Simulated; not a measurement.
Runs of the program on In2Se3. The typed cell holds 5 atoms: a = 3.975 Å, b = 3.976 Å, c = 9.864 Å, α = 89.81°, β = 89.90°, γ = 60.03°. The cell comes from a database or a generator and needn't be the stable form of this composition.

```tsv
level	gap on the mesh (eV)	pressure (GPa)	relaxed volume (Å³/atom)
PBEsol+D3(BJ)-ATM	none	0.0	(a)
PBEsol+D3(BJ)	none	0.0	23.91
PBEsol	none	0.0	25.62
PBEsol+D4	none	0.0	24.45
```

Alike in all rows: task relaxation of cell and atoms; potentials or basis built-in PAW; no spin polarisation; cell relaxed; k mesh 8 × 8 × 3; cutoff (eV) 420; smearing fermi-dirac 0.05 eV.

Estimate the missing entries.

(a) 24.09.

Caveats: the plane-wave basis is chosen anew once the cell has moved, so the energies of steps on either side of that aren't comparable; the PAW data sets come from PBE, with cores solved anew for the run's functional, which leaves a small shift of forces and pressure; pairwise dispersion overbinds metals, which lowers pressure and volume (some runs).

A k mesh can miss the band edges, and the runs leave out spin-orbit coupling on In, Se.

A gap of «none» marks a metal or a gap under the smearing width.

Time and hardware: 4 timed runs behind this (inputs of 5 atoms) took 2 to 3 min of wall time each, on 2 threads of Intel Xeon Platinum 8259CL (Skylake/Cascade Lake). Of these: PBEsol+D3(BJ) cell relaxation, 2 min; PBEsol+D4 cell relaxation, 2.5 min; PBEsol cell relaxation, 3 min. This isn't a like-for-like benchmark. The hosts were shared, and the program was a development build.
